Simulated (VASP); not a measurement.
Wanted: the native input for a VASP 6.6.1 run.

```
Task                   : band structure
Functional             : PBE
Potentials or basis    : VASP PAW PBE potentials, release 64 (In_d, Co, N)
Cutoff                 : 520 eV
k mesh                 : 5 × 5 × 5
Occupations            : fermi-dirac, width 0.05 eV
Spin                   : collinear spin, ferromagnetic start
Starting moments       : [0.0, 2.0, 2.0, 2.0, 0.0] μB
Further INCAR settings : ALGO = Normal; EDIFF = 1e-06
```

The structure of InCo3N lies in POSCAR:

```
InCo3N
1.0
    3.8271013967      0.0000000000      0.0000000000
    0.0000000000      3.8271013967      0.0000000000
    0.0000000000      0.0000000000      3.8271013967
In Co N
1 3 1
Direct
    0.0000000000      0.0000000000      0.0000000000
    0.0000000000      0.5000000000      0.5000000000
    0.5000000000      0.0000000000      0.5000000000
    0.5000000000      0.5000000000      0.0000000000
    0.5000000000      0.5000000000      0.5000000000
```

The cell comes from a database or a generator and needn't be the stable form of this composition.

One way to write it, as run:

INCAR

```
PREC     = Accurate       # precision mode
ENCUT    = 520            # plane-wave cutoff, eV
EDIFF    = 1E-6           # SCF threshold, eV
ISMEAR   = -1             # smearing method
SIGMA    = 0.05           # smearing width, eV
LREAL    = F              # projectors in reciprocal space
LASPH    = T              # aspherical terms in the spheres
NELM     = 100            # most SCF steps
ALGO     = Normal         # electronic algorithm
ISIF     = 2              # what is computed and relaxed
LWAVE    = F              # write WAVECAR
LCHARG   = F              # write CHGCAR
ISPIN    = 2              # spin polarisation
MAGMOM   = 0 2 2 2 0      # initial moments
LORBIT   = 11             # projections on sites
LMAXMIX  = 4              # l up to which the mixer works
GGA      = PE             # functional
```

KPOINTS

```
regular mesh
0
Gamma
  5 5 5
```

KPOINTS_OPT

```
path GXMGRX,MR
10
line-mode
reciprocal
 0.0000000000  0.0000000000  0.0000000000  G
 0.0000000000  0.5000000000  0.0000000000  X

 0.0000000000  0.5000000000  0.0000000000  X
 0.5000000000  0.5000000000  0.0000000000  M

 0.5000000000  0.5000000000  0.0000000000  M
 0.0000000000  0.0000000000  0.0000000000  G

 0.0000000000  0.0000000000  0.0000000000  G
 0.5000000000  0.5000000000  0.5000000000  R

 0.5000000000  0.5000000000  0.5000000000  R
 0.0000000000  0.5000000000  0.0000000000  X

 0.5000000000  0.5000000000  0.0000000000  M
 0.5000000000  0.5000000000  0.5000000000  R
```

Potentials or basis: VASP PAW PBE potentials, release 64 (In_d, Co, N).

Launch:

```bash
$ cat potpaw_PBE.64/In_d/POTCAR potpaw_PBE.64/Co/POTCAR potpaw_PBE.64/N/POTCAR > POTCAR
$ mpirun -np 1 vasp_std > vasp.out
```

It gave:

```json
{"Pressure": "3.2 GPa", "Band gap along the path": "none (metal or under the smearing width)", "Net moment": "2.74 μB per cell", "Site moments": "In -0.04; Co +0.91; N +0.10 μB", "Valence electrons inside the program's atomic spheres": "In 11.62; Co 8.38; N 3.71"}
```

Caveat: spin-orbit coupling is left out, which moves the levels of the heavy elements.

Run time: 110 s on 1 thread of Intel(R) Xeon(R) Platinum 8259CL CPU @ 2.50GHz (Skylake/Cascade Lake), on a shared host, peak memory 0.2 GiB.
